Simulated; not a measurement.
# Does relaxation matter for the field gradients of BeSe with oxygen replacing Se?

Start: a supercell of BeSe (zinc blende type, F-43m) built from a computed structure from the Materials Project (it need not be an observed phase), with all atoms left at the host's positions.

Space group F-43m (No. 216); a = 15.5038 Å.

| site | Wyckoff | site symmetry | x | y | z |
| --- | --- | --- | --- | --- | --- |
| Be1 | 4a | -43m | 0.0000 | 0.0000 | 0.0000 |
| Be2 | 48h | ..m | 0.1667 | 0.0000 | 0.1667 |
| Be5 | 16e | .3m | 0.3333 | 0.8333 | 0.1667 |
| Be9 | 16e | .3m | 0.6667 | 0.6667 | 0.3333 |
| Be15 | 24f | 2.mm | 0.5000 | 0.6667 | 0.5000 |
| O | 4d | -43m | 0.2500 | 0.7500 | 0.2500 |
| Se29 | 48h | ..m | 0.4167 | 0.7500 | 0.4167 |
| Se32 | 16e | .3m | 0.5833 | 0.5833 | 0.4167 |
| Se36 | 16e | .3m | 0.9167 | 0.4167 | 0.5833 |
| Se42 | 24g | 2.mm | 0.7500 | 0.4167 | 0.7500 |

One atom of each set is listed; the run and its k-mesh use a cell of 54 atoms with edges of 10.96, 10.96, 10.96 Å.

Computed with an electronic-structure code: DFT, PBE, plane waves and PAW, scalar-relativistic, 420 eV cutoff, Γ-centred 2×2×2 k-points, Fermi–Dirac smearing 0.01 eV.

The largest force at the start is 1.7 eV/Å. Relaxing the ions at fixed cell moves them by 0.412 Å at most (atom 13, Be) and 0.118 Å rms.

```tsv
site	moved (Å)	first shell before	first shell after	V_zz before (10²¹ V/m²)	η before
Be2	0.014	4 Se at 2.24 Å	4 Se at 2.23–2.25 Å	<0.005	–
Be5	0.412	3 Se at 2.24 Å, 1 O at 2.24 Å	1 O at 1.83 Å, 3 Se at 2.34 Å	0.30	0.00
Be9	0.011	4 Se at 2.24 Å	4 Se at 2.24–2.25 Å	<0.005	–
Be15	0.006	4 Se at 2.24 Å	4 Se at 2.24–2.30 Å	<0.005	–
O	0.000	4 Be at 2.24 Å	4 Be at 1.83 Å	0.00	–
Se29	0.076	4 Be at 2.24 Å	4 Be at 2.23–2.34 Å	0.52	0.49
Se32	0.004	4 Be at 2.24 Å	4 Be at 2.24–2.25 Å	<0.005	–
Se36	0.002	4 Be at 2.24 Å	4 Be at 2.24 Å	0.020	0.00
Se42	0.005	4 Be at 2.24 Å	4 Be at 2.24–2.25 Å	-0.040	0.91
```

(1) How do the gradients change?

## Answers

(1) 

```json
{"site": "Be2", "V_zz after": "0.027", "η after": "0.71", "change of V_zz": "+0.03"}
{"site": "Be5", "V_zz after": "-0.14", "η after": "0.00", "change of V_zz": "-0.44"}
{"site": "Be9", "V_zz after": "0.033", "η after": "0.00", "change of V_zz": "+0.03"}
{"site": "Be15", "V_zz after": "-0.097", "η after": "0.10", "change of V_zz": "-0.10"}
{"site": "O", "V_zz after": "0.00", "η after": "–", "change of V_zz": "0.00"}
{"site": "Se29", "V_zz after": "6.31", "η after": "0.29", "change of V_zz": "+5.79"}
{"site": "Se32", "V_zz after": "-0.59", "η after": "0.00", "change of V_zz": "-0.59"}
{"site": "Se36", "V_zz after": "-0.46", "η after": "0.00", "change of V_zz": "-0.48"}
{"site": "Se42", "V_zz after": "-0.14", "η after": "0.27", "change of V_zz": "–"}
```

The largest change of V_zz along a kept axis is on Se29, from 0.52 to 6.31. On Se29 V_xx and V_yy change places (or their axes turn by over 50°), so the two values of η hide a larger change. V_zz changes sign on Be5 (same axis), Se36 (same axis). On Se42 the largest principal value lies along another axis in the second run, so the two V_zz can't be compared directly. Other sites without a gradient aren't listed.

The defect repeats with the cell of 54 atoms, so it feels its images: sites between two images don't show the values beside a lone defect, and zeros or small values of η there can come from the images' arrangement.
Before: The neighbours have not yet relaxed around the defect (largest force 1.7 eV/Å), so a real crystal will differ.
After: The relaxation keeps the site symmetry -43m of the start, so the impurity can't leave its site; a start off the site could end lower.

Cost: of two timed runs behind this (inputs of 54 atoms), the shorter took 86 s of wall time and the longer 4.3 min, on one thread of Arm Neoverse V2. Launch command: `dft run input.yaml --threads 1 --pin off --max-ram 3072MiB --backend cpu --events-out ev --progress --plain --runs-dir out`. The machines were shared with other jobs. The program was a development build.
